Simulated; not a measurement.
# Hf2N2O: random displacements

Aim: for Hf2N2O, see what random moves of the atoms cost.

Method: DFT r2SCAN, scalar-relativistic, plane waves, PAW.

1 further run of the same task is left out (set aside as unsound or not needed). Runs told in other sessions of the task aren't counted.

## (1) The structure to begin with

It takes space group Cc (No. 9, monoclinic). The conventional cell has a = 9.349 Å, b = 5.507 Å, c = 5.834 Å, α = 90.00°, β = 123.27°, γ = 90.00°. Hf (site symmetry 1) has 4 N at 2.02 to 2.21 Å and 1 O at 2.16 Å in its first shell of neighbours. Around Hf (site symmetry 1) lie 2 O at 2.06 to 2.25 Å and 4 N at 2.08 to 2.36 Å. N (site symmetry 1) is surrounded by 4 Hf at 2.02 to 2.36 Å. N (site symmetry 1) is surrounded by 4 Hf at 2.08 to 2.21 Å. O (site symmetry 1) is surrounded by 3 Hf at 2.06 to 2.25 Å.

Coordinates:

```cif
data_structure
_symmetry_space_group_name_H-M 'P 1'
_symmetry_Int_Tables_number 1
_cell_length_a 5.4250
_cell_length_b 5.4250
_cell_length_c 5.8337
_cell_angle_alpha 118.209
_cell_angle_beta 118.209
_cell_angle_gamma 61.001
_cell_volume 125.55
loop_
_atom_site_label
_atom_site_type_symbol
_atom_site_fract_x
_atom_site_fract_y
_atom_site_fract_z
_atom_site_occupancy
Hf1 Hf 0.67093 0.13389 0.42761 1
Hf2 Hf 0.84931 0.37126 0.07069 1
Hf3 Hf 0.13389 0.67093 0.92761 1
Hf4 Hf 0.37126 0.84931 0.57069 1
N1 N 0.04185 0.94768 0.73559 1
N2 N 0.94768 0.04185 0.23559 1
N3 N 0.54598 0.74584 0.25275 1
N4 N 0.74584 0.54598 0.75275 1
O1 O 0.25140 0.44187 0.26337 1
O2 O 0.44187 0.25140 0.76337 1
```

It goes back to an entry of the Materials Project, which need not be the stable form.

This cell was relaxed beforehand with the same method: volume 12.56 Å³/atom, gap on the mesh 2.85 eV.

## (2) The reference cell

Reference values: F = -65627.4343 eV; pressure 0.00 GPa; largest force 0.001 eV/Å; gap on the mesh 2.85 eV. It was computed beforehand with the settings of the runs below.

## (3) Setting up random displacements

All atoms are moved at random with no net shift, in some cells together with a random strain.

## (4) Point rms move = 0.244 Å

input.yaml reads:

```yaml
crystal:
  lattice:
    - [4.6743249883, -2.7534442112, 0.0047870894]
    - [4.6743249883, 2.7534442112, 0.0047870894]
    - [-3.2054173682, 0.0, 4.8742091766]
  atoms:
    - { symbol: Hf, position: [0.6961974198, 0.1470418754, 0.4547369582] }
    - { symbol: Hf, position: [0.8406580792, 0.3655240108, 0.1172107267] }
    - { symbol: Hf, position: [0.1569947076, 0.6740815562, 0.9545948777] }
    - { symbol: Hf, position: [0.3375773335, 0.8523299594, 0.5501468336] }
    - { symbol: "N", position: [0.0645186942, 0.9235200972, 0.7117388878] }
    - { symbol: "N", position: [0.9654835661, 0.0069624274, 0.2305986442] }
    - { symbol: "N", position: [0.5693180278, 0.7443425933, 0.2701819693] }
    - { symbol: "N", position: [0.6837539126, 0.5888748435, 0.7864524305] }
    - { symbol: O, position: [0.2665360934, 0.4285390401, 0.2060989409] }
    - { symbol: O, position: [0.4189601658, 0.2687815968, 0.7182377311] }
basis:
  ecutwfc: 500
kpoints:
  mp_grid: { grid: [6, 6, 6] }
hamiltonian:
  xc: r2scan
scf:
  occupations: { method: gaussian, width: 0.05 }
output:
  forces: true
  stress: true
  eigenvalues: true
```

Launch:

```sh
> dft run input.yaml --threads 2 --pin off --max-ram 5120MiB --backend cpu --events-out ev --progress --plain --runs-dir out
```

## (5) rms move = 0.259 Å

input.yaml reads:

```yaml
crystal:
  lattice:
    - [4.6743249883, -2.7534442112, 0.0047870894]
    - [4.6743249883, 2.7534442112, 0.0047870894]
    - [-3.2054173682, 0.0, 4.8742091766]
  atoms:
    - { symbol: Hf, position: [0.6346816895, 0.174258479, 0.4619220585] }
    - { symbol: Hf, position: [0.8754679553, 0.3269976972, 0.0727131828] }
    - { symbol: Hf, position: [0.1713545495, 0.6789590842, 0.9412896471] }
    - { symbol: Hf, position: [0.3585638041, 0.8895937311, 0.5988507987] }
    - { symbol: "N", position: [-0.0075218963, 0.9111354005, 0.7276574076] }
    - { symbol: "N", position: [0.9655890715, 0.069199158, 0.2439507039] }
    - { symbol: "N", position: [0.5262939629, 0.7526104352, 0.2576544119] }
    - { symbol: "N", position: [0.8060698254, 0.5207844436, 0.7442419842] }
    - { symbol: O, position: [0.204887499, 0.4740323677, 0.2452050088] }
    - { symbol: O, position: [0.4646115392, 0.2024272036, 0.7065127964] }
basis:
  ecutwfc: 500
kpoints:
  mp_grid: { grid: [6, 6, 6] }
hamiltonian:
  xc: r2scan
scf:
  occupations: { method: gaussian, width: 0.05 }
output:
  forces: true
  stress: true
  eigenvalues: true
```

## (6) At rms move = 0.265 Å

input.yaml reads:

```yaml
crystal:
  lattice:
    - [4.9416775367, -2.7295840117, 0.0853141819]
    - [4.9010409688, 2.6603033867, -0.0842692291]
    - [-3.3791446497, -0.126446698, 4.7537258192]
  atoms:
    - { symbol: Hf, position: [0.6363852514, 0.1639150704, 0.3854764272] }
    - { symbol: Hf, position: [0.8830827899, 0.4074021879, 0.0715598254] }
    - { symbol: Hf, position: [0.1674470554, 0.6602804015, 0.9285572065] }
    - { symbol: Hf, position: [0.3675215989, 0.8721541889, 0.6199407824] }
    - { symbol: "N", position: [0.0426286536, 0.8930414807, 0.7127373788] }
    - { symbol: "N", position: [0.9545331886, 0.0251698592, 0.284760795] }
    - { symbol: "N", position: [0.5843317391, 0.6794075332, 0.2396040646] }
    - { symbol: "N", position: [0.7249018132, 0.562875736, 0.7591239287] }
    - { symbol: O, position: [0.1980489209, 0.5058697991, 0.2693803194] }
    - { symbol: O, position: [0.441116989, 0.2298817433, 0.7288572721] }
basis:
  ecutwfc: 500
kpoints:
  mp_grid: { grid: [6, 6, 6] }
hamiltonian:
  xc: r2scan
scf:
  occupations: { method: gaussian, width: 0.05 }
output:
  forces: true
  stress: true
  eigenvalues: true
```

## (7) Point rms move = 0.224 Å

input.yaml reads:

```yaml
crystal:
  lattice:
    - [4.4710309727, -2.8469989975, 0.0641855813]
    - [4.4932845523, 2.8846408429, -0.0143050326]
    - [-3.0527977771, -0.0824261627, 5.0441316155]
  atoms:
    - { symbol: Hf, position: [0.6719869539, 0.1527780359, 0.4226219539] }
    - { symbol: Hf, position: [0.817890026, 0.3974307329, 0.1002767841] }
    - { symbol: Hf, position: [0.1402043844, 0.6173570061, 0.9135411367] }
    - { symbol: Hf, position: [0.316542854, 0.8534243863, 0.5409253649] }
    - { symbol: "N", position: [0.0259427342, 0.8873493554, 0.6900140456] }
    - { symbol: "N", position: [0.9574017112, 0.0359041771, 0.2388070532] }
    - { symbol: "N", position: [0.5838467382, 0.7493637316, 0.2703154571] }
    - { symbol: "N", position: [0.7495285108, 0.5775650059, 0.7582590614] }
    - { symbol: O, position: [0.2400283548, 0.463642112, 0.2900046736] }
    - { symbol: O, position: [0.4966257325, 0.2651834569, 0.7752324696] }
basis:
  ecutwfc: 500
kpoints:
  mp_grid: { grid: [6, 6, 6] }
hamiltonian:
  xc: r2scan
scf:
  occupations: { method: gaussian, width: 0.05 }
output:
  forces: true
  stress: true
  eigenvalues: true
  write_density: true
  write_potential: true
  elf: true
  volumetric_format: npy
```

(Steps that only read results are left out.)

Before running it: what results should come out?

The runs gave:

| quantity | value |
| --- | --- |
| costliest cell | 529.8 meV/atom at an rms move of 0.265 Å |

In words: The cost runs from 330.3 to 529.8 meV/atom. Energy over the square of the rms move lies between 5.6 and 7.9 eV/Å² per atom; a harmonic solid under isotropic random moves would keep it roughly constant, while strain and close contacts change it. The gap on the mesh stays between 1.83 and 2.85 eV. These runs have no spin-orbit coupling; with Hf it would split and shift bands.

Wall-clock times with 10 atoms in the input, where recorded: r2SCAN single point (5 runs), 85 s to 2.7 min each; r2SCAN cell relaxation, 7.7 min. They ran on 2 threads of Intel Xeon at 2.7 GHz. This isn't a like-for-like benchmark. The hosts were shared, so the times are rough. The program was a development build.
